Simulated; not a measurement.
# ZrN: relaxing cell and atoms and phonons, part 2 of 2

Aim: for ZrN, 2 runs in a chain (relaxing cell and atoms and phonons).

DFT PBE, scalar-relativistic, plane waves, PAW. Earlier steps stand in the parts before.

## 3. Phonons

The COD entry's cell or inner coordinates are ideal or old and differ from later refinements, so a difference from it is no clean test against experiment.

It takes the final geometry of step 2.

Input file input.yaml:

```yaml
crystal:
  lattice:
    - [0.0, 2.2707088797, 2.2707088797]
    - [2.2707088797, 0.0, 2.2707088797]
    - [2.2707088797, 2.2707088797, 0.0]
  atoms:
    - { symbol: Zr, position: [0.5, 0.5, 0.5] }
    - { symbol: "N", position: [0.0, 0.0, 0.0] }
scf:
  occupations: { method: methfessel_paxton, width: 0.1 }
output:
  forces: true
  stress: true
  eigenvalues: true
hamiltonian:
  xc: pbe
phonons:
  method: dfpt
  dielectric: false
  eigenvectors: false
  qmesh: [4, 4, 4]
  qpath:
    path:
      - [[0.0, 0.0, 0.0], [0.5, 0.0, 0.5], [0.625, 0.25, 0.625]]
      - [[0.375, 0.375, 0.75], [0.0, 0.0, 0.0], [0.5, 0.5, 0.5], [0.5, 0.25, 0.75], [0.5, 0.0, 0.5]]
    npoints: 20
kpoints:
  mp_grid: { grid: [16, 16, 16] }
```

On the command line:

```sh
$ dft run input.yaml --threads 4 --pin off --max-ram 12288MiB --backend cpu --events-out ev --progress --plain --runs-dir out
```

Log:

```text
Warning: RAYON_NUM_THREADS=4 ignored (pool sized by the plan → 4); use --threads N
Engine: dft, x86_64-unknown-linux-gnu
Pseudopotentials: kind: paw
Pseudopotential: Zr, paw, valence charge 12, recommended cutoff 420 eV (normal), Zr.paw
Pseudopotential: N, paw, valence charge 5, recommended cutoff 420 eV (normal), N.paw
Functional definition: PBE
  parameter kappa = 0.804
  parameter beta = 0.06672455060314922
  exchange = pbe_x(kappa = kappa, mu = beta*pi^2/3)
  correlation = pbe_c(beta = beta)
Crystal: 2 atoms, lattice volume = 23.416 Å³
Basis set: ecut = 420 eV, 459 PW (Γ), exchange–correlation on 48×48×48 points (8 copies of the dense FFT grid, shifted against one another)
Bands: 13, of which v1, the nominal top of the filled ones, is band 9 counted from 1 (8 counted from 0)
Symmetry: 48 space group operations
k-points: 145 of 4096
Non-local potential: Zr, projectors of the file, l = 0: 3, l = 1: 2, l = 2: 2, l = 3: 2
Non-local potential: N, projectors of the file, l = 0: 2, l = 1: 2, l = 2: 1
PAW form: soft (Blöchl's): semilocal exchange-correlation on the pseudo side does not see the compensation charge
PAW one-centre angular grid: Zr, 590 points (default); XC on 64 Gauss nodes
PAW one-centre angular grid: N, 110 points (default); XC on 64 Gauss nodes
Initial density: superposition of atomic densities (neutral atoms: chi_scale 0, normalization atom), corrected by the library's trained network
Initial wavefunctions: pseudopotential atomic-orbital guess
Functional: x = pbe(κ = 0.804, μ = 0.2195149727645171), c = pbe(β = 0.06672455060314922)
SCF iter   1: F=—  HF=-4571.287622 eV  |F-HF|=—  |Δ(HF+E_count)|=         —  Δρ=1.32e-3  dr2=4.14e-4  ethr=1.77e-3  ⟨swp⟩=5.0  Hψ=9154  notcnv=0
preconditioner: auto → none  [metal: Δε(μ)=0.015 eV  Ē_g=19.036 eV  σ=0.100 eV  W_gap=0.12  n_scr=8 (ndim 8)  ℏωp=29.7 eV  f_vac=0.000  D(μ)=0.86/eV (n_scr^D=8)  sad-step TF]
SCF iter   2: F=—  HF=-4571.287423 eV  |F-HF|=—  |Δ(HF+E_count)|=   1.99e-4  S|Δr|=    0.00e0  Δρ=8.08e-4  dr2=1.70e-4  ethr=2.44e-6  ⟨swp⟩=2.5  Hψ=4073  notcnv=0
SCF iter   3: F=—  HF=-4571.287427 eV  |F-HF|=—  |Δ(HF+E_count)|=   4.25e-6  S|Δr|=    0.00e0  Δρ=2.22e-4  dr2=9.67e-6  ethr=9.99e-7  ⟨swp⟩=2.0  Hψ=2295  notcnv=0
SCF iter   4: F=—  HF=-4571.287422 eV  |F-HF|=—  |Δ(HF+E_count)|=   5.05e-6  S|Δr|=    0.00e0  Δρ=4.62e-5  dr2=3.63e-7  ethr=5.69e-8  ⟨swp⟩=2.0  Hψ=3049  notcnv=0
SCF iter   5: F=—  HF=-4571.287423 eV  |F-HF|=—  |Δ(HF+E_count)|=   1.24e-6  S|Δr|=    0.00e0  Δρ=8.32e-6  dr2=8.96e-9  ethr=2.13e-9  ⟨swp⟩=2.0  Hψ=3066  notcnv=0
SCF iter   6: F=—  HF=-4571.287423 eV  |F-HF|=—  |Δ(HF+E_count)|=   9.86e-9  S|Δr|=    0.00e0  Δρ=2.20e-6  dr2=6.90e-10  ethr=5.27e-11  ⟨swp⟩=2.3  Hψ=2490  notcnv=0
SCF iter   7: F=—  HF=-4571.287423 eV  |F-HF|=—  |Δ(HF+E_count)|=  2.41e-10  S|Δr|=    0.00e0  Δρ=3.63e-7  dr2=1.44e-11  ethr=4.06e-12  ⟨swp⟩=2.3  Hψ=3051  notcnv=0
SCF iter   8: F=-4571.287423 eV  HF=-4571.287423 eV  |F-HF|=1.82e-12  |Δ(HF+E_count)|=  6.37e-12  S|Δr|=    0.00e0  Δρ=2.29e-8  dr2=5.65e-14  ethr=1.00e-12  ⟨swp⟩=6.0  Hψ=7352  notcnv=0
SCF 1 converged in 8 iterations: F = -4571.287423 eV  dr2 = 5.65e-14
phonons: the bands overlap, so this run is a metal and interpolates without the dipole-dipole term. If the crystal is really an insulator or semiconductor, its LO-TO splitting is missing
NSCF: frozen V_eff on 145 k-points
NSCF: frozen V_eff on 349 k-points
DFPT response loops at q = (0, 0, 0) (fractional): preconditioner auto → Kerker (q_TF=auto, 2.587 Å⁻¹) (partly filled bands, converged f_vac=0.000); β = 1.00, the filter's whole step (`scf.mixing.beta` (0.50) is not read by the response loops under this deck's `scf.mixing.preconditioner`; to damp them name `kerker` or `kerker_dos`, under which they read `scf.mixing.beta`, and type it under 1.00, their step now; both keys bind the ground state too); Broyden in place of MSR1
NSCF: frozen V_eff on 4352 k-points
DFPT response loops at q = (0, 0, 0.25) (fractional): mixed as the last ones told, above
NSCF: frozen V_eff on 2196 k-points
DFPT response loops at q = (0, 0, -0.5) (fractional): mixed as the last ones told, above
NSCF: frozen V_eff on 2320 k-points
DFPT response loops at q = (0, 0.25, 0.25) (fractional): mixed as the last ones told, above
NSCF: frozen V_eff on 8192 k-points
DFPT response loops at q = (0, 0.25, -0.5) (fractional): mixed as the last ones told, above
NSCF: frozen V_eff on 4352 k-points
DFPT response loops at q = (0, 0.25, -0.25) (fractional): mixed as the last ones told, above
NSCF: frozen V_eff on 1242 k-points
DFPT response loops at q = (0, -0.5, -0.5) (fractional): mixed as the last ones told, above
NSCF: frozen V_eff on 2320 k-points
DFPT response loops at q = (0.25, -0.5, -0.25) (fractional): mixed as the last ones told, above
SCF converged after 8 iterations
Stability not checked: this state was not tested for a lower state beside it, because cold or Methfessel-Paxton smearing, or corrected tetrahedra, fill the levels in a way that the test cannot read (fill_not_monotonic; see scf.lower_state_search)
Free energy (F): -4571.287423 eV
Harris-Foulkes:  -4571.287423 eV  (|F-HF|=1.82e-12)
Internal energy: -4571.286817 eV  (E = F + TS)
E sigma→0 (E₀):  -4571.287272 eV
Entropy (-TS):   -0.000606 eV (-0.303 meV/atom)
Fermi energy:    18.219992 eV
Step filling:    the computed levels leave a gap of 0.0151 eV = 0.2 smearing widths at the electron count; against every level under it full and every level over it empty, smearing changes F+E_penalty+E_count by -0.510 meV and its σ→0 estimate by -0.359 meV
--- Per-component energies (eV) ---
  E_band       = -16.875585
  E_kinetic    = 469.755907
  E_local      = -606.327952  (includes V_loc(G=0)·N_el)
  E_nonlocal   = 123.248442
  E_hartree    = 183.283043
  E_xc         = -224.934466
  E_vxc        = -271.645031  (∫ρ·V_xc dr)
  E_paw        = -3080.586505  (= ΣΔE_a)
  E_vpaw       = -98.473154  (= ΣTr[D̂ρ^β])
  E_aug_tail   = 0.000119  (compensation charges beyond the density's cutoff)
  E_ewald      = -1435.725406
  E_smearing   = -0.000606  (= −TS)
  E_closure    = 0.000000  (closes the sum)
  Σ components = -4571.287423   (vs F -4571.287423, Δ=0.00e0)
--- Forces (eV/Å), atoms counted from 1 ---
  atom   1  Zr     0.00000000    -0.00000000    -0.00000000
  atom   2  N     -0.00000000    -0.00000000     0.00000000
  max |Σ_I F_I| component: 3.88e-29 eV/Å
--- Stress (GPa, compression-positive) ---
        9.398966       0.000000      -0.000000
        0.000000       9.398966      -0.000000
        0.000000      -0.000000       9.398966
  P = ⅓ Tr σ = 9.3990 GPa (93.990 kbar)
--- Band table (eV; the first three rows and the last of 145) ---
  k-point 0: bands = ["-31.2879", "-8.8800", "-8.8800", "-8.8800", "1.8193", "15.5266", "15.5266", "15.5266", "17.8106", "17.8106", "17.8106", "19.8712", "19.8712"]
  k-point 1: bands = ["-31.2819", "-8.9356", "-8.8840", "-8.8840", "1.9053", "15.1746", "15.2820", "15.2820", "17.9367", "17.9367", "17.9389", "20.1779", "20.1779"]
  k-point 2: bands = ["-31.2647", "-9.0901", "-8.8951", "-8.8951", "2.1492", "14.3744", "14.7279", "14.7279", "18.1851", "18.2616", "18.2616", "20.9603", "20.9603"]
  k-point 144: bands = ["-31.0745", "-9.5938", "-9.5938", "-9.3470", "2.9768", "12.6781", "13.4482", "13.4482", "19.2791", "19.2791", "22.9611", "23.0950", "24.3932"]
--- Phonons (Γ-DFPT): 2 representative perturbations + reference (Σ response iterations 6) ---
  ASR residual: 2.112e-5 → 0.000e0 eV/Å²; symmetrization residual: 7.229e-7 eV/Å²
  ASR residual per site (eV/Å²): 2.11e-5 4.01e-6
  Γ frequencies (cm⁻¹): 0.00 0.00 0.00 502.49 502.49 502.49
--- Phonons (arbitrary-q DFPT): 8 irreducible q on the 4×4×4 mesh ---
  q = [0.0000, 0.0000, 0.0000] (star 1, of the zone-centre solve; hermiticity 1.28e-7, symmetrization 3.32e-14): 0.00 0.00 0.00 502.49 502.49 502.49
  q = [0.0000, 0.0000, 0.2500] (star 8, 2 solved perturbations on 2176 of 4096 k-point pairs; hermiticity 1.63e-7, symmetrization 6.03e-14): 134.54 134.54 210.90 500.01 522.58 522.58
  q = [0.0000, 0.0000, -0.5000] (star 4, 2 solved perturbations on 1098 of 4096 k-point pairs; hermiticity 3.51e-14, symmetrization 2.23e-14): 166.23 166.23 200.23 487.68 508.97 508.97
  q = [0.0000, 0.2500, 0.2500] (star 6, 4 solved perturbations in 3616 linear systems a pass and spin channel, the states on 1160 of 4096 k-point pairs; hermiticity 1.23e-7, symmetrization 3.30e-14): 144.17 144.17 195.63 492.90 492.90 525.20
  q = [0.0000, 0.2500, -0.5000] (star 24, 4 solved perturbations in 12544 linear systems a pass and spin channel, the states on 4096 of 4096 k-point pairs; hermiticity 9.96e-8, symmetrization 9.18e-15): 177.16 188.05 229.37 483.76 507.90 520.14
  q = [0.0000, 0.2500, -0.2500] (star 12, 4 solved perturbations in 6672 linear systems a pass and spin channel, the states on 2176 of 4096 k-point pairs; hermiticity 9.37e-8, symmetrization 4.51e-14): 159.03 189.43 210.87 474.12 506.93 523.95
  q = [0.0000, -0.5000, -0.5000] (star 3, 4 solved perturbations in 1940 linear systems a pass and spin channel, the states on 621 of 4096 k-point pairs; hermiticity 8.50e-8, symmetrization 5.32e-14): 203.41 203.41 235.61 481.43 508.89 508.89
  q = [0.2500, -0.5000, -0.2500] (star 6, 4 solved perturbations in 3498 linear systems a pass and spin channel, the states on 1160 of 4096 k-point pairs; hermiticity 4.97e-8, symmetrization 3.72e-14): 158.60 221.48 221.48 478.02 478.02 496.67
  sum rule: each row above includes the acoustic sum rule's correction from the zone centre's row sums; it moved no ω² by more than (0.28 cm⁻¹)²
  mesh force constants: q→R imaginary residual 3.31e-18; ASR residual 2.112e-5 → 0.000e0 eV/Å²; symmetrization residual 1.776e-14 eV/Å²
  interpolated dispersion: 122 rows × 6 modes
  density of states and harmonic sums: on the 24×24×24 q-mesh, interpolated from the force constants of a 4×4×4 supercell (no non-analytic term)
  largest difference from the sums on the solved wave vectors: F 1.02e-2 eV, S 1.42e-5 and C_V 4.02e-6 eV/K
  zero-point energy: 0.127931 eV/cell   skipped modes (ω ≤ 0): 3   left out of the sums: 3.62e-5 of the cell's modes: C_V's classical limit lies that fraction below 3 k_B per atom; for a crystal, a wire or a layer, F and S can be off by more, and a phonons.interpolated_qmesh denser along its periods is the remedy for the sampling
```

Wall time 3.2 min (4 threads of Intel Xeon Platinum 8375C at 2.90GHz (Ice Lake), shared host); peak memory 3.3 GiB.

Frequencies at the path's corners, from the force constants of the 4×4×4 mesh (cm⁻¹):

```
point              frequencies
    X  203 203 236 481 509 509
    U  186 209 222 460 508 520
    K  186 209 222 460 508 520
    L  166 166 200 488 509 509
    W  159 222 222 478 478 497
```

Phonon density of states in bins of 20 cm⁻¹:

(bin centre (cm⁻¹), share of modes (%)): (10, 0.0), (30, 0.1), (50, 0.2), (70, 0.3), (90, 0.6), (110, 1.0), (130, 1.7), (150, 4.1), (170, 14.2), (190, 7.7), (210, 12.7), (230, 7.3), (250, 0.0), (270, 0.0), (290, 0.0), (310, 0.0), (330, 0.0), (350, 0.0), (370, 0.0), (390, 0.0), (410, 0.0), (430, 0.0), (450, 0.1), (470, 4.9), (490, 14.4), (510, 24.3), (530, 6.3)

phthermo.tsv, divided by the number of atoms:

```csv
T (K),F_vib (meV),S (k_B),C_V (k_B)
0,64.0,0.00,0.00
10,64.0,0.00,0.00
20,64.0,0.00,0.01
30,64.0,0.01,0.04
40,63.9,0.03,0.12
50,63.9,0.07,0.24
60,63.8,0.13,0.38
70,63.7,0.20,0.53
80,63.5,0.28,0.67
90,63.2,0.36,0.79
100,62.8,0.45,0.92
110,62.4,0.55,1.03
120,61.9,0.64,1.14
130,61.3,0.74,1.25
140,60.6,0.83,1.35
150,59.9,0.93,1.44
160,59.0,1.02,1.53
170,58.1,1.12,1.62
180,57.1,1.21,1.70
190,56.0,1.31,1.78
200,54.9,1.40,1.85
210,53.6,1.49,1.92
220,52.3,1.58,1.98
230,50.9,1.67,2.04
240,49.4,1.76,2.09
250,47.8,1.85,2.14
260,46.2,1.93,2.19
270,44.5,2.02,2.23
280,42.7,2.10,2.27
290,40.9,2.18,2.31
300,39.0,2.26,2.35
310,37.0,2.33,2.38
320,35.0,2.41,2.41
330,32.9,2.49,2.44
340,30.7,2.56,2.47
350,28.5,2.63,2.49
360,26.2,2.70,2.51
370,23.8,2.77,2.54
380,21.4,2.84,2.56
390,18.9,2.90,2.58
400,16.4,2.97,2.59
410,13.8,3.03,2.61
420,11.1,3.10,2.63
430,8.4,3.16,2.64
440,5.7,3.22,2.66
450,2.9,3.28,2.67
460,0.0,3.34,2.68
470,-2.9,3.40,2.70
480,-5.8,3.45,2.71
490,-8.8,3.51,2.72
500,-11.9,3.56,2.73
510,-14.9,3.62,2.74
520,-18.1,3.67,2.75
530,-21.3,3.72,2.76
540,-24.5,3.78,2.76
550,-27.8,3.83,2.77
560,-31.1,3.88,2.78
570,-34.5,3.93,2.79
580,-37.9,3.97,2.79
590,-41.3,4.02,2.80
600,-44.8,4.07,2.81
610,-48.3,4.12,2.81
620,-51.9,4.16,2.82
630,-55.5,4.21,2.82
640,-59.1,4.25,2.83
650,-62.8,4.29,2.83
660,-66.5,4.34,2.84
670,-70.3,4.38,2.84
680,-74.1,4.42,2.85
690,-77.9,4.46,2.85
700,-81.8,4.51,2.85
710,-85.7,4.55,2.86
720,-89.6,4.59,2.86
730,-93.6,4.63,2.87
740,-97.6,4.66,2.87
750,-101.6,4.70,2.87
760,-105.7,4.74,2.88
770,-109.8,4.78,2.88
780,-113.9,4.82,2.88
790,-118.1,4.85,2.88
800,-122.3,4.89,2.89
810,-126.5,4.93,2.89
820,-130.8,4.96,2.89
830,-135.1,5.00,2.90
840,-139.4,5.03,2.90
850,-143.8,5.06,2.90
860,-148.1,5.10,2.90
870,-152.5,5.13,2.90
880,-157.0,5.17,2.91
890,-161.4,5.20,2.91
900,-165.9,5.23,2.91
910,-170.5,5.26,2.91
920,-175.0,5.29,2.91
930,-179.6,5.33,2.92
940,-184.2,5.36,2.92
950,-188.8,5.39,2.92
960,-193.5,5.42,2.92
970,-198.2,5.45,2.92
980,-202.9,5.48,2.92
990,-207.6,5.51,2.93
1000,-212.4,5.54,2.93
```

## 4. Summary of results

What follows sums up all 2 parts.

```
step  volume (Å³/atom)  pressure (GPa)  energy (eV)  gap on the mesh (eV)   time
   2             11.71             9.4    -4571.287                  0.00  4.7 s
```

```
                       quantity                   value
highest frequency on the q mesh                525 cm⁻¹
              zero-point energy           64.0 meV/atom
             S and C_V at 300 K  2.26 and 2.35 k_B/atom
```

On the 4×4×4 q mesh all modes are real. At 300 K the heat capacity has reached 78 % of the Dulong–Petit value. The final runs have no spin polarisation, so no magnetic state was tried and one may lie lower.
